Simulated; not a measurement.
All cells below were computed with r2SCAN (plane-wave PAW, no spin polarisation, atoms fixed as given).

Task: Rank them by the largest force on an atom, smallest first.
A.
Rb3RhCl6 (500 eV, 4×4×4 mesh on the cell that ran, as a rule the primitive one, fermi-dirac 0.1 eV)
Space group Fm-3m (No. 225). a = 10.647 Å, b = 10.647 Å, c = 10.647 Å, α = 90.00°, β = 90.00°, γ = 90.00°
| atom | site | symmetry | x | y | z |
| --- | --- | --- | --- | --- | --- |
| Rb | 8c | -43m | 0.2500 | 0.7500 | 0.7500 |
| Rb | 4b | m-3m | 0.5000 | 0.0000 | 0.0000 |
| Cl | 24e | 4m.m | 0.7701 | 0.0000 | 0.0000 |
| Rh | 4a | m-3m | 0.0000 | 0.0000 | 0.0000 |
B.
SrPd5 (500 eV, 7×7×8 mesh on the cell that ran, as a rule the primitive one, fermi-dirac 0.0144 eV)
```
Pd Sr
1.0
     2.69056    4.66019    0.00000
    -2.69056    4.66019    0.00000
     0.00000    0.00000    4.39162
Pd Sr
5 1
Direct
  0.33330 0.33340 0.00000
  0.66660 0.66670 0.00000
  0.50000 0.50000 0.50000
  0.50000 0.00000 0.50000
  0.00000 0.50000 0.50000
  0.00000 0.00000 0.00000
```
C.
BaTiO3 (500 eV, 6×6×6 mesh on the cell that ran, as a rule the primitive one, fermi-dirac 0.1 eV)
```cif
data_structure
_symmetry_space_group_name_H-M 'R3m:H'
_symmetry_Int_Tables_number 160
_cell_length_a 5.6582
_cell_length_b 5.6582
_cell_length_c 6.9584
_cell_angle_alpha 90.000
_cell_angle_beta 90.000
_cell_angle_gamma 120.000
_cell_volume 192.93
loop_
_atom_site_label
_atom_site_type_symbol
_atom_site_symmetry_multiplicity
_atom_site_Wyckoff_symbol
_atom_site_fract_x
_atom_site_fract_y
_atom_site_fract_z
_atom_site_occupancy
Ba1 Ba 3 a 0.00000 0.00000 0.00000 1
Ti1 Ti 3 a 0.33333 0.66667 0.15197 1
O1 O 9 b 0.49677 0.99353 0.01203 1
```

Result: B (0.00 eV/Å), C (0.10 eV/Å), A (1.43 eV/Å).

Origins: SrPd5, a database entry at a rescaled volume; Rb3RhCl6, a known structure type with other elements, at an estimated volume; BaTiO3, a database entry at a rescaled volume.

Cost: 3 timed runs behind this (inputs of 6 to 10 atoms) took 92 s to 2.3 min of wall time each, on one thread (processor not recorded). The program was a development build.
